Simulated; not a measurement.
# ZrTiSe4 (P2/m)

Level of theory: DFT r2SCAN, scalar-relativistic, plane waves, PAW.

Cutoff 500 eV; k points 6×10×6 on the computed 6-atom cell (Γ-centred); Gaussian smearing, width 0.01 eV; no spin polarisation.

The structure is relaxed at this level of theory with its symmetry kept. Whether it is the stable form of this composition wasn't checked.

```
CELL_PARAMETERS angstrom
6.33452 0.00000 0.00741
0.00000 3.69513 0.00000
0.00756 0.00000 6.40375
ATOMIC_POSITIONS crystal
Zr 0.00000 0.50000 0.50000
Ti 0.00000 0.00000 0.00000
Se 0.24628 0.00000 0.32044
Se 0.75372 0.00000 0.67956
Se 0.23863 0.50000 0.84476
Se 0.76137 0.50000 0.15524
```

* Space group: P2/m (No. 10)
* Volume per atom: 24.98 Å³
* Formation energy from the elements' standard states (uncorrected): -1.422 eV/atom
* Generalised Kohn–Sham band gap: 0.13 eV, indirect from Γ to E
* Löwdin character of the top 1 eV of the valence band: Se 4p 85 %
* Löwdin character of the lowest 1 eV of the conduction band: Ti 3d 65 %, Zr 4d 17 %, Se 4p 15 %
* Electron masses at the edge by Cartesian direction of the standard setting (m_e; degenerate bands sorted by energy; no spin-orbit coupling): x: 1.6; y: 0.49; z: 0.32
* Hole masses at the edge by Cartesian direction of the standard setting (m_e; degenerate bands sorted by energy; no spin-orbit coupling): x: 3.2, 3.1; y: 0.21, 0.11; z: 0.11, 0.21
* Bader charges (e): Zr (1 in the cell) 2.02, Ti (1 in the cell) 1.74, Se (2 in the cell) -0.96, Se (2 in the cell) -0.92

Each cell of ZrTiSe4 holds layers, and where no dispersion correction was added their binding is poorly described.

A ferromagnetic start lost its moments in a first run, so spin was left out; other magnetic orders weren't tried.

Time and hardware: 6 of the runs behind this (inputs of 2 to 6 atoms) took 15 s to 3.7 min of wall time each (median 32 s), on 1 to 4 threads (processor not recorded). For example: r2SCAN single point, 3.7 min on one thread. The program was a development build.
